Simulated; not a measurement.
**Rb₃Bi: course of a relaxation**

These are results of DFT PBE, scalar-relativistic, plane waves, PAW, not measurements. (420 eV cutoff, 8×8×8 k-mesh, Gaussian smearing of 0.10 eV, no spin polarisation)

What was changed in Rb3Sb: Sb → Bi on all its sites, cell and atoms relaxed.

Spin–orbit coupling is left out, which can shift energies with elements as heavy as these.

Input:

```yaml
crystal:
  lattice:
    - [0.0, 4.517751742, 4.517751742]
    - [4.517751742, 0.0, 4.517751742]
    - [4.517751742, 4.517751742, 0.0]
  atoms:
    - { symbol: Rb, position: [0.0, 0.0, 0.0] }
    - { symbol: Rb, position: [0.75, 0.75, 0.75] }
    - { symbol: Rb, position: [0.25, 0.25, 0.25] }
    - { symbol: Bi, position: [0.5, 0.5, 0.5] }
basis:
  ecutwfc: 420
kpoints:
  mp_grid: { grid: [8, 8, 8] }
hamiltonian:
  xc: pbe
scf:
  occupations: { method: gaussian, width: 0.1 }
output:
  forces: true
  stress: true
  eigenvalues: true
relax:
  adjacent_minimum: "off"
  f_tol: 0.01
  max_steps: 60
  cell: { stress_tol: 0.1 }
```

F is the free energy. Steps run on the plane waves of an earlier cell, but the last one, and at times one on the way, on a freshly chosen basis, so a repeated geometry can differ a little in energy.

Steps:

| step | F − F(1) (eV) | largest force component (eV/Å) | V (Å³/atom) | P (GPa) |
| --- | --- | --- | --- | --- |
| 1 | 0.0000 | 0.000 | 46.104 | 0.38 |
| 2 | -0.0040 | 0.000 | 46.628 | 0.25 |
| 3 | -0.0075 | 0.000 | 47.731 | 0.01 |
| 4 | -0.0077 | 0.000 | 47.731 | 0.01 |

Relaxed structure:

```xyz
4
Lattice="0.0000 4.5703 4.5703 4.5703 0.0000 4.5703 4.5703 4.5703 0.0000" Properties=species:S:1:pos:R:3 pbc="T T T"
Rb    0.0000    0.0000    0.0000
Rb    6.8554    6.8554    6.8554
Rb    2.2851    2.2851    2.2851
Bi    4.5703    4.5703    4.5703
```

The structure is cubic, space group Fm-3m (No. 225). Conventional cell: a = 9.141 Å, b = 9.141 Å, c = 9.141 Å, α = 90.00°, β = 90.00°, γ = 90.00°. Rb (site symmetry m-3m) has 8 Rb at 3.96 Å as nearest neighbours. Rb (site symmetry -43m) has 4 Bi at 3.96 Å and 4 Rb at 3.96 Å as nearest neighbours. Bi (site symmetry m-3m) has 8 Rb at 3.96 Å as nearest neighbours.

The run converged. The run took roughly 28 core-seconds.